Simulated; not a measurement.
# PbClF on a mismatched substrate

Computed with DFT PBE+D3(BJ), scalar-relativistic, plane waves, PAW. (420 eV cutoff, 6×6×4 k-mesh, Gaussian smearing of 0.02 eV, no spin polarisation)

The relaxed crystal:

```
Pb Cl F
1.0
     4.11195    0.00000    0.00000
     0.00000    4.11195    0.00000
     0.00000    0.00000    7.24871
Pb Cl F
2 2 2
Direct
  0.50000 0.00000 0.20796
  0.00000 0.50000 0.79204
  0.50000 0.00000 0.64591
  0.00000 0.50000 0.35409
  0.00000 0.00000 0.00000
  0.50000 0.50000 0.00000
```

The a-b plane is strained alike in both directions, as on a substrate, while c and the atoms relax within the symmetry that the strain leaves. Stress is positive in compression; energies are free energies at the smearing used, per atom.

Spin–orbit coupling is left out, which can shift energies with elements as heavy as these.

| strain (%) | c (Å) | σ in plane (GPa) | ΔE (meV/atom) |
| --- | --- | --- | --- |
| -6.0 | 7.9084 | 5.21 | 38.83 |
| -4.0 | 7.6516 | 3.36 | 16.61 |
| -2.0 | 7.4383 | 1.59 | 3.99 |
| +0.0 | 7.2487 | 0.04 | 0.00 |
| +2.0 | 7.0780 | -1.27 | 3.32 |
| +4.0 | 6.9118 | -2.26 | 12.36 |
| +6.0 | 6.7485 | -2.94 | 25.58 |

Problem. Get the biaxial modulus twice, from the stresses and from the energies of the innermost pair.

Solution. From stress: M = −Δσ/Δε = (1.59 − (-1.27)) / 0.040 = 72 GPa. Two in-plane directions each store σε/2, so the energy density is Mε²: M = (mean ΔE)/(V ε²) = 3.66 meV / (20.427 Å³ × 0.020²) × 0.16022 GPa Å³/meV = 72 GPa. The two agree.

Problem. How well does Mε², with M from the stresses, predict the outermost points?

Solution. 32.8 meV predicted against 38.8 computed at -6.0 %; 32.8 meV predicted against 25.6 computed at +6.0 %. Compression costs more than stretching, the usual sign of bonds that stiffen as they shorten.

Problem. How does c respond, and up to what thickness can a film with 1 % or 2 % misfit stay coherent on a thick substrate?

Solution. c answers with ε_c = −1.24 ε. In an isotropic solid that ratio is 2ν/(1 − ν), so ν = r/(2 + r) = 0.38. A film of thickness h stores Mε²h per area, 7.2 mJ/m² per nm at 1 %. The Matthews–Blakeslee balance for pure edge misfit dislocations, h = b/(8πf(1 + ν)) × (ln(h/b) + 1), with b taken as the in-plane vector a = 4.11 Å, solved by iteration, gives 3.8 nm at f = 1 % and 1.2 nm at 2 %. This is an isotropic estimate in which the moduli cancel; the real Burgers vector, glide system, anisotropy and slow kinetics can shift it by a factor of a few, mostly upward.

Cost: 7 runs of about 5.6 core-minutes in all, on Arm Neoverse V2 (shared hosts).